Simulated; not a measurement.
LaSb:

```
La Sb
1.0
     0.00000    3.24500    3.24500
     3.24500    0.00000    3.24500
     3.24500    3.24500    0.00000
La Sb
1 1
Cartesian
  0.0000 0.0000 0.0000
  3.2450 3.2450 3.2450
```

* Program: an electronic-structure code
* Task: single point
* Functional: PBEsol
* Potentials or basis: built-in PAW
* Cutoff: 420 eV (not typed: the program's choice for these potentials)
* k mesh: 7 × 7 × 7
* Occupations: fermi-dirac, width 0.05 eV
* Spin: no spin polarisation

On this cell: pressure -0.9 GPa; largest force zero by symmetry; band gap on the k mesh none (metal or under the smearing width).

The same run follows on a disturbed copy (atoms moved at random, drawn with an rms of 0.05 Å):

```
La Sb
1.0
     0.00000    3.24500    3.24500
     3.24500    0.00000    3.24500
     3.24500    3.24500    0.00000
La Sb
1 1
Cartesian
  0.0264 0.0316 -0.0477
  3.2459 3.2326 3.2191
```

Question: What changes?

Answer: The energy (extrapolated to zero smearing) moves by +2.7 meV/atom; pressure -0.9 GPa; largest force 0.194 eV/Å; band gap on the k mesh none (metal or under the smearing width).

Forces on the atoms (eV/Å):
```
La  -0.089 -0.154  0.076
Sb   0.089  0.154 -0.076
```

Stress tensor (GPa, compression positive):
```
-0.92 -0.03  0.01
-0.03 -0.84  0.02
 0.01  0.02 -0.93
```

Caveats: the PAW data sets come from PBE, with cores solved anew for the run's functional, which leaves a small shift of forces and pressure.

Run times: of two timed runs behind this (PBEsol single point; inputs of 2 atoms), the shorter took 1.8 s of wall time and the longer 12 s, on one thread of Intel Xeon at 2.3 GHz. Launch command: `dft run input.yaml --threads 1 --pin off --max-ram 3584MiB --backend cpu --events-out ev --progress --plain --runs-dir out`. The hosts were shared with other jobs. The program was a development build.
